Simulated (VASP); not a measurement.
# HfO2 (Fm-3m) in VASP: notebook, part 2 of 2

VASP 6.6.1. The steps go on from the part before.

**3. Single point, PBE**

run.py reads:

```python
from ase.calculators.vasp import Vasp
from ase.dft.bandgap import bandgap
from ase.spacegroup import crystal

atoms = crystal(
    ['Hf', 'O'],
    basis=[[0.0, 0.0, 0.0], [0.25, 0.25, 0.75]],
    spacegroup=225,
    setting=1,
    cellpar=[5.115, 5.115, 5.115, 90.0, 90.0, 90.0],
    primitive_cell=True,
)
calc = Vasp(
    directory='calc',
    xc='pbe',
    pp='PBE',
    setups='minimal',
    prec='Accurate',
    encut=500,
    ediff=1e-07,
    ismear=0,
    sigma=0.02,
    lreal=False,
    lasph=True,
    nelm=100,
    algo='Normal',
    isif=2,
    lwave=False,
    lcharg=False,
    kpts=[9, 9, 9],
    gamma=True,
    nbands=15,
)
atoms.calc = calc

print('energy (eV):', atoms.get_potential_energy())
print('free energy (eV):', atoms.get_potential_energy(force_consistent=True))
print('forces (eV/A):')
print(atoms.get_forces())
print('stress (eV/A^3, Voigt):', atoms.get_stress())
print('Fermi level (eV):', calc.get_fermi_level())
gap, top, bottom = bandgap(calc)
print('band gap (eV):', gap, 'from (spin, k, band)', top, 'to', bottom)
```

Potentials or basis: VASP PAW PBE potentials, release 64 (Hf, O).

Started as:

```bash
> python run.py
```

What it wrote:

```text
energy (eV): -30.30215069
free energy (eV): -30.30215069
forces (eV/A):
[[-0. -0.  0.]
 [ 0.  0. -0.]
 [-0.  0.  0.]]
stress (eV/A^3, Voigt): [ 0.04738664  0.04738664  0.04738664 -0.         -0.          0.        ]
Fermi level (eV): 4.41159692
band gap (eV): 3.7775 from (spin, k, band) (0, np.int64(24), np.int64(7)) to (0, np.int64(0), np.int64(8))
```

OUTCAR:

```text
ENCUT = 500.000000
   EDIFF = 1.00e-07
   GGA = PE
   PREC = Accurate
   ISIF = 2
   ISMEAR = 0
   NELM = 100
   LASPH = .TRUE.
   LREAL = .FALSE.

 ion  position               nearest neighbor table
   1  0.000  0.000  0.000-   2 2.21   2 2.21   2 2.21   2 2.21   3 2.21   3 2.21   3 2.21   3 2.21

   2  0.750  0.750  0.750-   1 2.21   1 2.21   1 2.21   1 2.21
   3  0.250  0.250  0.250-   1 2.21   1 2.21   1 2.21   1 2.21

  LATTYP: Found a face centered cubic cell.
 ALAT       =     5.1150000000

  Lattice vectors:

 A1 = (   0.0000000000,   2.5575000000,   2.5575000000)
 A2 = (   2.5575000000,   0.0000000000,   2.5575000000)
 A3 = (   2.5575000000,   2.5575000000,   0.0000000000)

Analysis of symmetry for initial positions (statically):
=====================================================================
 Subroutine PRICEL returns:
 Original cell was already a primitive cell.

 Routine SETGRP: Setting up the symmetry group for a
 face centered cubic supercell.

 Subroutine GETGRP returns: Found 48 space group operations
 (whereof 48 operations were pure point group operations)
 out of a pool of 48 trial point group operations.

The static configuration has the point symmetry O_h .

Analysis of symmetry for dynamics (positions and initial velocities):
=====================================================================
 Subroutine PRICEL returns:
 Original cell was already a primitive cell.

 Routine SETGRP: Setting up the symmetry group for a
 face centered cubic supercell.

 Subroutine GETGRP returns: Found 48 space group operations
 (whereof 48 operations were pure point group operations)
 out of a pool of 48 trial point group operations.

The dynamic configuration has the point symmetry O_h .

 Subroutine INISYM returns: Found 48 space group operations
 (whereof 48 operations are pure point group operations),
 and found     1 'primitive' translations

----------------------------------------------------------------------------------------

                                     Primitive cell

  volume of cell :      33.4562

  direct lattice vectors                    reciprocal lattice vectors
     0.000000000  2.557500000  2.557500000    -0.195503421  0.195503421  0.195503421
     2.557500000  0.000000000  2.557500000     0.195503421 -0.195503421  0.195503421
     2.557500000  2.557500000  0.000000000     0.195503421  0.195503421 -0.195503421

  length of vectors
     3.616851186  3.616851186  3.616851186     0.338621859  0.338621859  0.338621859

[... 95 lines left out ...]
   EMIN   =  10.00;   EMAX   =-10.00  energy-range for DOS
   EFERMI =   0.00;   METHOD = LEGACY
   ISMEAR =     0;   SIGMA  =   0.02  broadening in eV -4-tet -1-fermi 0-gaus
   EFERMI_NEDOS =   21; number of points for ismear=-14 and -15
   IALGO  =     38    algorithm
   IMIX   =      4    mixing-type and parameters
     AMIX     =   0.40;   BMIX     =  1.00
     AMIX_MAG =   1.60;   BMIX_MAG =  1.00
  volume/ion in A,a.u.               =      11.15        75.26
  Fermi-wavevector in a.u.,A,eV,Ry     =   1.280233  2.419290 22.299919  1.638998
  Thomas-Fermi vector in A             =   2.412673
   LORBIT       =      0    0 simple, 1 ext, 2 COOP (PROOUT), +10 PAW based schemes
   GGA     = PE    functional components
   LHFCALC =     F    Hartree Fock is set to
   AEXX    =    0.0000 exact exchange contribution
   IVDW    =     0    specifies the selected vdW correction
   LEPSILON=     F    determine dielectric tensor
   LRPA    =     F    only Hartree local field effects (RPA)
 non-spin polarized calculation
 Gauss-broadening in eV      SIGMA  =   0.02
  energy-cutoff  :      500.00
  volume of cell :       33.46
 maximum number of plane-waves:       869
   NGX = 13   NGY = 13   NGZ = 13

 number of electron      15.9999991 magnetization

 Free energy of the ion-electron system (eV)
  ---------------------------------------------------
  ext. energy  EPLUGINS =         0.00000000
  ---------------------------------------------------
  free energy    TOTEN  =       -30.30215069 eV

  energy without entropy =      -30.30215069  energy(sigma->0) =      -30.30215069

 E-fermi :   4.4116     XC(G=0): -11.5274

 val. band max:        4.2348486187   @ k =  -0.4444   0.4444   0.0000
 cond. band min:       8.0122851465   @ k =   0.0000   0.0000   0.0000
 fundamental gap:      3.7774365277
 Fermi energy:         4.4115969171

 k-point     1 :       0.0000    0.0000    0.0000
  band No.  band energies     occupation
      1     -14.2785      2.00000
      2     -11.3799      2.00000
      3      -0.9054      2.00000
      4      -0.9054      2.00000
      5      -0.9054      2.00000
      6       3.6863      2.00000
      7       3.6864      2.00000
      8       3.6864      2.00000
      9       8.0123      0.00000
     10       8.0123      0.00000
     11       9.9114      0.00000
     12      14.2628      0.00000
     13      14.2628      0.00000
     14      14.2628      0.00000
[... 401 lines left out ...]
      2     -12.5604      2.00000
      3      -1.8803      2.00000
      4       0.7486      2.00000
      5       0.7486      2.00000
      6       2.8873      2.00000
      7       2.8873      2.00000
      8       4.0441      2.00000
      9       8.0141      0.00000
     10       9.4779      0.00000
     11      10.7860      0.00000
     12      12.1222      0.00000
     13      12.1222      0.00000
     14      16.0024      0.00000
     15      16.6860      0.00000

 [... further k-points ...]

------------------------ aborting loop because EDIFF is reached ----------------------------------------

  FORCE on cell =-STRESS in cart. coord.  units (eV):
  Direction    XX          YY          ZZ          XY          YZ          ZX
  --------------------------------------------------------------------------------------
  -------------------------------------------------------------------------------------
  Total       -1.5853772     -1.5853772     -1.5853772      0.0000000      0.0000000      0.0000000
  in kB      -75.9217588    -75.9217588    -75.9217588      0.0000000      0.0000000      0.0000000
  external PRESSURE =     -75.9217588 kB  Pullay stress =       0.0000000 kB

 VOLUME and BASIS-vectors are now :
 -----------------------------------------------------------------------------
  energy-cutoff  :      500.00
  volume of cell :       33.46
      direct lattice vectors                 reciprocal lattice vectors
     0.000000000  2.557500000  2.557500000    -0.195503421  0.195503421  0.195503421
     2.557500000  0.000000000  2.557500000     0.195503421 -0.195503421  0.195503421
     2.557500000  2.557500000  0.000000000     0.195503421  0.195503421 -0.195503421

 POSITION                                       TOTAL-FORCE (eV/Angst)
 -----------------------------------------------------------------------------------
      0.00000      0.00000      0.00000        -0.000000     -0.000000      0.000000
      3.83625      3.83625      3.83625         0.000000      0.000000     -0.000000
      1.27875      1.27875      1.27875        -0.000000      0.000000      0.000000
 -----------------------------------------------------------------------------------
    total drift:                                0.000000      0.000000      0.000000

  FREE ENERGIE OF THE ION-ELECTRON SYSTEM (eV)
  ---------------------------------------------------
  free  energy   TOTEN  =       -30.3021506874 eV

  energy  without entropy=      -30.3021506874  energy(sigma->0) =      -30.30215069
```

INCAR:

```text
ENCUT = 500.000000
SIGMA = 0.020000
EDIFF = 1.00e-07
ALGO = Normal
GGA = PE
PREC = Accurate
ISIF = 2
ISMEAR = 0
NBANDS = 15
NELM = 100
LASPH = .TRUE.
LCHARG = .FALSE.
LWAVE = .FALSE.
LREAL = .FALSE.
```

It took 12 s on 1 thread of AMD EPYC 9R45 (Zen 5), shared host; peak memory 0.13 GiB.

What came out:

```yaml
Free_energy: -30.3022 eV
Pressure: -7.6 GPa
Band_gap_on_the_k_mesh: 3.78 eV, indirect (least direct gap 3.89 eV)
```

Caveat: spin-orbit coupling is left out, which moves the levels of the heavy elements; an odd mesh through Γ misses points on the zone boundary, where band edges often lie. PBE gaps usually lie below the measured ones, often by a third to a half.

**4. For comparison**

An earlier run on the cell as given: functional PBE; potentials or basis VASP PAW PBE potentials, release 64 (Hf_pv, O); cutoff 520 eV; k mesh 9 × 9 × 9; occupations fermi-dirac, width 0.05 eV; no spin polarisation.

- Pressure: -6.0 GPa
- Band gap on the k mesh: 3.84 eV, indirect (least direct gap 3.95 eV)
